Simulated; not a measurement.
# TaSe2 (R3m): notebook

The runs below take TaSe2 through single point, equation of state, with LDA.

Program: an electronic-structure code. These are calculated values, not measurements. Logs are shortened: lines on timing, memory, paths and dates and some standing lists are left out, and cuts for length are marked.

**1. The crystal as given**

The structure is trigonal, space group R3m (No. 160). Conventional cell: a = 3.472 Å, b = 3.472 Å, c = 20.218 Å, α = 90.00°, β = 90.00°, γ = 120.00°. Around Ta (site symmetry 3m) lie 6 Se at 2.60 to 2.61 Å. Around Se (site symmetry 3m) lie 3 Ta at 2.61 Å. Se (site symmetry 3m) has 3 Ta at 2.60 Å as nearest neighbours.

Measurements of this composition are mostly on another form, of space group No. 194.

**2. Single point, LDA, 22.04 Å³/atom (volume scaled by 0.94)**

File input.yaml:

```yaml
crystal:
  lattice:
    - [1.7004675056, 0.9817653721, 6.6016931884]
    - [-1.7004675056, 0.9817653721, 6.6016931884]
    - [0.0, -1.9635307442, 6.6016931884]
  atoms:
    - { symbol: Ta, position: [0.99993793, 0.99993793, 0.99993793] }
    - { symbol: Se, position: [0.58417106, 0.58417106, 0.58417106] }
    - { symbol: Se, position: [0.74889101, 0.74889101, 0.74889101] }
kpoints:
  mp_grid: { grid: [9, 9, 9] }
scf:
  occupations: { method: fermi_dirac, width: 0.05 }
hamiltonian:
  xc: lda
  pseudopotentials: { kind: all_electron, lapw: { basis_error: 0.002 } }
output:
  forces: true
  stress: true
  eigenvalues: true
```

Potentials or basis: all-electron LAPW, scalar-relativistic.

Command:

```console
$ dft run input.yaml --threads 2 --pin off --max-ram 6144MiB --backend cpu --events-out ev --progress --plain --runs-dir out
```

The program printed:

```text
Warning: RAYON_NUM_THREADS=2 ignored (pool sized by the plan → 2); use --threads N
LAPW: plane waves up to 8.645 Å⁻¹, error target 2.0e-3 eV per atom; small_component_spin mean_spin; Se in spheres of 1.208 Å, 24 of its electrons in bands, Dirac shells []; Ta in spheres of 1.344 Å, 43 of its electrons in bands, Dirac shells [] (how accurate: hamiltonian.pseudopotentials.lapw.basis_error, Limitations)
Engine: dft, aarch64-unknown-linux-gnu
Pseudopotentials: kind: all_electron
Pseudopotential: Ta, LAPW, valence charge 43, lapw/all_electron/scalar/gaussian/Ta, Koelling and Harmon's equation, gaussian nucleus
Pseudopotential: Se, LAPW, valence charge 24, lapw/all_electron/scalar/gaussian/Se, Koelling and Harmon's equation, gaussian nucleus
Functional definition: SPW92
  exchange = slater_x
  correlation = pw_c
Crystal: 3 atoms, lattice volume = 66.128 Å³
Basis set: ecut = 284.7574001139736 eV, 739 PW (Γ), FFT grids on a1−a3, a2−a3, a3, exchange–correlation at level 2
Bands: 55, of which v1, the nominal top of the filled ones, is band 46 counted from 1 (45 counted from 0)
Symmetry: 6 space group operations
Space group: R3m (ITA 160), of the structure as read, at distance tolerance 4.0e-5 Å
k-points: 85 of 729 (time reversal used)
Non-local potential: Ta, projectors of the file, none
Non-local potential: Se, projectors of the file, none
Initial density: superposition of atomic densities (chi_scale 0.1, normalization cell, long waves kept (reshape's long-wave potential 0.43 eV rms))
Initial wavefunctions: plane waves of lowest kinetic energy (no species holds an atomic orbital)
Functional: x = slater, c = lda
iter 1 solved again at ethr=9.27e-4 eV; its pass at ethr=1.00e-1 eV (dr2=8.43e-1 eV) is discarded
SCF iter   1: F=—  HF=-556402.408320 eV  |F-HF|=—  |Δ(HF+E_count)|=         —  Δρ=3.01e-2  dr2=8.44e-1  ethr=9.27e-4  ⟨swp⟩=2.0  Hψ=28637  notcnv=0
preconditioner: auto → LDOS  [metal: Δε(μ)=0.020 eV  Ē_g=17.699 eV  σ=0.050 eV  W_gap=0.10  n_scr=30 (ndim 8)  ℏωp=25.4 eV  f_vac=0.187  D(μ)=2.38/eV (n_scr^D=22)  β→1.0]
SCF iter   2: F=—  HF=-556402.177693 eV  |F-HF|=—  |Δ(HF+E_count)|=   2.31e-1  Δρ=1.33e-2  dr2=2.97e-1  ethr=9.27e-4  ⟨swp⟩=3.0  Hψ=15269  notcnv=0
iter 3 solved again at ethr=2.96e-5 eV; its pass at ethr=3.26e-4 eV (dr2=2.69e-2 eV) is discarded
SCF iter   3: F=—  HF=-556402.095572 eV  |F-HF|=—  |Δ(HF+E_count)|=   8.21e-2  Δρ=5.12e-3  dr2=2.69e-2  ethr=2.96e-5  ⟨swp⟩=2.0  Hψ=24019  notcnv=0
SCF iter   4: F=—  HF=-556402.053956 eV  |F-HF|=—  |Δ(HF+E_count)|=   4.16e-2  Δρ=2.64e-3  dr2=5.57e-3  ethr=2.96e-5  ⟨swp⟩=2.0  Hψ=13757  notcnv=0
SCF iter   5: F=—  HF=-556402.050097 eV  |F-HF|=—  |Δ(HF+E_count)|=         —  Δρ=8.88e-4  dr2=7.07e-4  ethr=6.12e-6  ⟨swp⟩=2.0  Hψ=13757  notcnv=0
the basis was enlarged: its passes take 53.5 KiB over the memory plan, 2 of 2 planned eigensolver slots
SCF iter   6: F=—  HF=-556402.049951 eV  |F-HF|=—  |Δ(HF+E_count)|=   1.46e-4  Δρ=2.58e-4  dr2=6.59e-5  ethr=7.77e-7  ⟨swp⟩=2.0  Hψ=13757  notcnv=0
SCF iter   7: F=—  HF=-556402.049940 eV  |F-HF|=—  |Δ(HF+E_count)|=   1.15e-5  Δρ=6.26e-5  dr2=2.69e-6  ethr=7.24e-8  ⟨swp⟩=2.0  Hψ=13757  notcnv=0
SCF iter   8: F=—  HF=-556402.049939 eV  |F-HF|=—  |Δ(HF+E_count)|=   3.06e-7  Δρ=1.87e-5  dr2=1.98e-7  ethr=2.96e-9  ⟨swp⟩=2.0  Hψ=13757  notcnv=0
SCF iter   9: F=-556402.049939 eV  HF=-556402.049939 eV  |F-HF|=1.15e-8  |Δ(HF+E_count)|=   1.96e-7  Δρ=8.35e-6  dr2=2.55e-8  ethr=2.18e-10  ⟨swp⟩=2.0  Hψ=13757  notcnv=0
SCF 1 converged in 9 iterations: F = -556402.049939 eV  dr2 = 2.55e-8
SCF converged after 9 iterations
Free energy (F): -556402.049939 eV
Harris-Foulkes:  -556402.049939 eV  (|F-HF|=1.15e-8)
Internal energy: -556402.029571 eV  (E = F + TS)
E sigma→0 (E₀):  -556402.039755 eV
Entropy (-TS):   -0.020368 eV (-6.789 meV/atom)
Fermi energy:    12.786675 eV
--- Per-component energies (eV) ---
  E_band       = -7598.372005
  E_kinetic    = 608697.048601
  E_xc         = -12990.859939
  E_electrostatic = -1152108.218234  (all electrons and nuclei)
  E_smearing   = -0.020368  (= −TS)
  E_closure    = 0.000000  (closes the sum)
  E_atoms      = -556380.452099  (free atoms, spherical and without spin; not in F)
  Σ components = -556402.049939   (vs F -556402.049939, Δ=0.00e0)
  Basis errors (estimates in eV, not in F): energy 7.9e-4 per atom: plane waves 7.2e-4 (4.3e-4 summed), levels above the bands 2.9e-92, relativity 9.0e-9, radial functions 6.9e-5, core shells 9.8e-8; eigenvalues (radial functions only) 1.8e-6; not estimated: angular momenta, meshes, grids; target (lapw.basis_error) 2.0e-3; muffin-tin radii Se 1.208 Å, Ta 1.344 Å
--- Forces (eV/Å), atoms counted from 1 ---
  atom   1  Ta     0.00000000    -0.00000000    -0.00164620
  atom   2  Se    -0.00000000    -0.00000000    -0.51048844
  atom   3  Se     0.00000000     0.00000000     0.51213856
  max |Σ_I F_I| component: 3.92e-6 eV/Å
--- Stress (GPa, compression-positive) ---
        0.685093       0.000000       0.000000
        0.000000       0.685093      -0.000000
        0.000000      -0.000000       2.179003
  P = ⅓ Tr σ = 1.1831 GPa (11.831 kbar)
--- Band table (eV; the first three rows and the last of 85) ---
  k-point 0: bands = ["-381.5177", "-381.5177", "-381.4989", "-203.6043", "-203.6043", "-203.5919", "-203.5815", "-203.5815", "-193.6381", "-193.6342", "-133.6860", "-133.6860", "-133.6818", "-133.6818", "-133.6566", "-133.6533", "-55.0245", "-34.4553", "-34.4553", "-34.4509", "-34.4509", "-34.4348", "-34.4348", "-34.4308", "-34.4308", "-34.4253", "-34.4206", "-21.5853", "-21.4754", "-21.4754", "-6.9207", "-6.8950", "-6.8886", "-6.8862", "-6.8862", "-6.8775", "-6.8775", "-1.6144", "-0.0299", "6.7144", "10.7434", "10.7434", "11.8882", "11.8882", "12.4390", "13.1413", "16.1468", "16.1468", "16.4515", "16.4515", "17.1615", "20.4755", "21.0942", "23.5126", "23.5126"]
  k-point 1: bands = ["-381.5177", "-381.5177", "-381.4989", "-203.6043", "-203.6043", "-203.5919", "-203.5815", "-203.5815", "-193.6381", "-193.6342", "-133.6860", "-133.6860", "-133.6818", "-133.6818", "-133.6566", "-133.6533", "-55.0233", "-34.4553", "-34.4550", "-34.4509", "-34.4505", "-34.4349", "-34.4348", "-34.4309", "-34.4308", "-34.4251", "-34.4204", "-21.5788", "-21.5056", "-21.4822", "-6.9189", "-6.8968", "-6.8887", "-6.8857", "-6.8854", "-6.8785", "-6.8777", "-1.4455", "0.0264", "6.9407", "10.1852", "10.9001", "11.2157", "11.5908", "12.5426", "13.1529", "15.7585", "16.0683", "16.2768", "16.5003", "18.1509", "21.3190", "21.4914", "22.8360", "24.0268"]
  k-point 2: bands = ["-381.5177", "-381.5177", "-381.4989", "-203.6043", "-203.6043", "-203.5919", "-203.5815", "-203.5815", "-193.6381", "-193.6342", "-133.6860", "-133.6860", "-133.6818", "-133.6818", "-133.6566", "-133.6533", "-55.0203", "-34.4553", "-34.4541", "-34.4508", "-34.4497", "-34.4351", "-34.4349", "-34.4312", "-34.4309", "-34.4247", "-34.4200", "-21.5812", "-21.5624", "-21.4994", "-6.9141", "-6.9014", "-6.8897", "-6.8836", "-6.8834", "-6.8810", "-6.8782", "-0.9849", "0.1795", "7.5187", "9.0765", "10.1407", "10.9936", "11.2994", "12.1953", "12.8112", "15.2882", "16.0036", "16.4694", "17.1442", "19.3459", "21.3659", "21.9511", "22.5049", "23.6725"]
  k-point 84: bands = ["-381.5177", "-381.5177", "-381.4989", "-203.6043", "-203.6043", "-203.5919", "-203.5815", "-203.5815", "-193.6381", "-193.6342", "-133.6860", "-133.6860", "-133.6818", "-133.6818", "-133.6566", "-133.6533", "-55.0233", "-34.4553", "-34.4550", "-34.4509", "-34.4505", "-34.4349", "-34.4348", "-34.4309", "-34.4308", "-34.4250", "-34.4205", "-21.5789", "-21.5056", "-21.4822", "-6.9188", "-6.8968", "-6.8887", "-6.8857", "-6.8854", "-6.8785", "-6.8777", "-1.2871", "-0.2405", "7.8125", "10.0907", "10.1623", "10.8765", "11.6302", "11.8020", "13.7280", "15.9515", "16.1518", "16.2566", "16.5936", "18.6035", "21.5469", "22.2507", "22.6263", "23.8424"]
```

It took 76 s on 2 threads of Arm Neoverse V2, shared host; peak memory 0.66 GiB.

Results:

- Free energy: -556402.0499 eV
- Pressure: 1.2 GPa
- Largest force: 0.512 eV/Å
- Band gap on the k mesh: none (metal or under the smearing width)

**3. Single point, LDA, 22.51 Å³/atom (volume scaled by 0.96)**

Changes to input.yaml since step 2:

```diff
@@ -2,5 +2,5 @@
   lattice:
-    - [1.7004675056, 0.9817653721, 6.6016931884]
-    - [-1.7004675056, 0.9817653721, 6.6016931884]
-    - [0.0, -1.9635307442, 6.6016931884]
+    - [1.7124430234, 0.9886794405, 6.6481855173]
+    - [-1.7124430234, 0.9886794405, 6.6481855173]
+    - [0.0, -1.9773588811, 6.6481855173]
   atoms:
```

Potentials or basis: all-electron LAPW, scalar-relativistic.

Command:

```console
$ dft run input.yaml --threads 2 --pin off --max-ram 6144MiB --backend cpu --events-out ev --progress --plain --runs-dir out
```

It took 78 s on 2 threads of Arm Neoverse V2, shared host; peak memory 0.65 GiB.

It converged, with:

| Property | Result |
| --- | --- |
| Free energy | -556402.0494 eV |
| Pressure | -1.3 GPa |
| Largest force | 0.187 eV/Å |
| Band gap on the k mesh | none (metal or under the smearing width) |

**4. Single point, LDA, 22.98 Å³/atom (volume scaled by 0.98)**

Changes to input.yaml since step 3:

```diff
@@ -2,5 +2,5 @@
   lattice:
-    - [1.7124430234, 0.9886794405, 6.6481855173]
-    - [-1.7124430234, 0.9886794405, 6.6481855173]
-    - [0.0, -1.9773588811, 6.6481855173]
+    - [1.7242533485, 0.9954981349, 6.6940365214]
+    - [-1.7242533485, 0.9954981349, 6.6940365214]
+    - [0.0, -1.9909962698, 6.6940365214]
   atoms:
```

Command:

```console
$ dft run input.yaml --threads 2 --pin off --max-ram 6144MiB --backend cpu --events-out ev --progress --plain --runs-dir out
```

It took 78 s on 2 threads of Arm Neoverse V2, shared host; peak memory 0.65 GiB.

It converged, with:

| Quantity | Value |
| --- | --- |
| Free energy | -556402.0283 eV |
| Pressure | -3.4 GPa |
| Largest force | 0.118 eV/Å |
| Band gap on the k mesh | none (metal or under the smearing width) |

**5. Single point, LDA, 23.45 Å³/atom**

Changes to input.yaml since step 4:

```diff
@@ -2,5 +2,5 @@
   lattice:
-    - [1.7242533485, 0.9954981349, 6.6940365214]
-    - [-1.7242533485, 0.9954981349, 6.6940365214]
-    - [0.0, -1.9909962698, 6.6940365214]
+    - [1.7359040624, 1.0022246777, 6.73926787]
+    - [-1.7359040624, 1.0022246777, 6.73926787]
+    - [0.0, -2.0044493554, 6.73926787]
   atoms:
```

Command:

```console
$ dft run input.yaml --threads 2 --pin off --max-ram 6144MiB --backend cpu --events-out ev --progress --plain --runs-dir out
```

It took 94 s on 2 threads of Arm Neoverse V2, shared host; peak memory 0.64 GiB.

The run converged. Its results:

```
Free energy            : -556401.9896 eV
Pressure               : -5.4 GPa
Largest force          : 0.397 eV/Å
Band gap on the k mesh : none (metal or under the smearing width)
```

**6. Single point, LDA, 23.92 Å³/atom (volume scaled by 1.02)**

Changes to input.yaml since step 5:

```diff
@@ -2,5 +2,5 @@
   lattice:
-    - [1.7359040624, 1.0022246777, 6.73926787]
-    - [-1.7359040624, 1.0022246777, 6.73926787]
-    - [0.0, -2.0044493554, 6.73926787]
+    - [1.7474004508, 1.0088621207, 6.7839000838]
+    - [-1.7474004508, 1.0088621207, 6.7839000838]
+    - [0.0, -2.0177242413, 6.7839000838]
   atoms:
```

Potentials or basis: all-electron LAPW, scalar-relativistic.

Command:

```console
$ dft run input.yaml --threads 2 --pin off --max-ram 6144MiB --backend cpu --events-out ev --progress --plain --runs-dir out
```

Run time: 92 s. Hardware: 2 threads of Arm Neoverse V2, shared host; peak memory 0.64 GiB.

It converged, with:

| Item | Value |
| --- | --- |
| Free energy | -556401.9343 eV |
| Pressure | -7.1 GPa |
| Largest force | 0.656 eV/Å |
| Band gap on the k mesh | none (metal or under the smearing width) |

**7. Single point, LDA, 24.39 Å³/atom (volume scaled by 1.04)**

Changes to input.yaml since step 6:

```diff
@@ -2,5 +2,5 @@
   lattice:
-    - [1.7474004508, 1.0088621207, 6.7839000838]
-    - [-1.7474004508, 1.0088621207, 6.7839000838]
-    - [0.0, -2.0177242413, 6.7839000838]
+    - [1.758747525, 1.015413357, 6.8279526174]
+    - [-1.758747525, 1.015413357, 6.8279526174]
+    - [0.0, -2.0308267139, 6.8279526174]
   atoms:
```

Command:

```console
$ dft run input.yaml --threads 2 --pin off --max-ram 6144MiB --backend cpu --events-out ev --progress --plain --runs-dir out
```

It took 86 s on 2 threads of Arm Neoverse V2, shared host; peak memory 0.61 GiB.

It converged, with:

```
Free energy            : -556401.8646 eV
Pressure               : -8.7 GPa
Largest force          : 0.895 eV/Å
Band gap on the k mesh : none (metal or under the smearing width)
```

**8. Single point, LDA, 24.86 Å³/atom (volume scaled by 1.06)**

Changes to input.yaml since step 7:

```diff
@@ -2,5 +2,5 @@
   lattice:
-    - [1.758747525, 1.015413357, 6.8279526174]
-    - [-1.758747525, 1.015413357, 6.8279526174]
-    - [0.0, -2.0308267139, 6.8279526174]
+    - [1.7699500405, 1.0218811323, 6.871443934]
+    - [-1.7699500405, 1.0218811323, 6.871443934]
+    - [0.0, -2.0437622647, 6.871443934]
   atoms:
```

Command:

```console
$ dft run input.yaml --threads 2 --pin off --max-ram 6144MiB --backend cpu --events-out ev --progress --plain --runs-dir out
```

It took 86 s on 2 threads of Arm Neoverse V2, shared host; peak memory 0.59 GiB.

The run converged. Its results:

```yaml
Free_energy: -556401.7818 eV
Pressure: -10.1 GPa
Largest_force: 1.116 eV/Å
Band_gap_on_the_k_mesh: none (metal or under the smearing width)
```

Caveat: forces of over 1 eV/Å show positions far from the minimum, so gaps and moduli don't describe the material at rest.

**9. Equation of state, LDA**

Potentials or basis: all-electron LAPW, scalar-relativistic.

No new run: the results of the series are fitted here.

Results:

```yaml
Equilibrium_volume: 22.26 Å³/atom
Bulk_modulus_at_fixed_shape_and_positions: 116 GPa
Pressure_derivative_of_the_bulk_modulus: 4.2
```

Energy against volume, from the lowest point:
| volume (Å³/atom) | energy (meV/atom) |
| --- | --- |
| 22.043 | 0.00 |
| 22.512 | 0.20 |
| 22.981 | 7.20 |
| 23.449 | 20.12 |
| 23.918 | 38.53 |
| 24.387 | 61.78 |
| 24.856 | 89.37 |

Caveat: the cell was scaled at fixed shape and fractional positions, which overstates the stiffness of a crystal with free parameters, most of all of layers and chains.
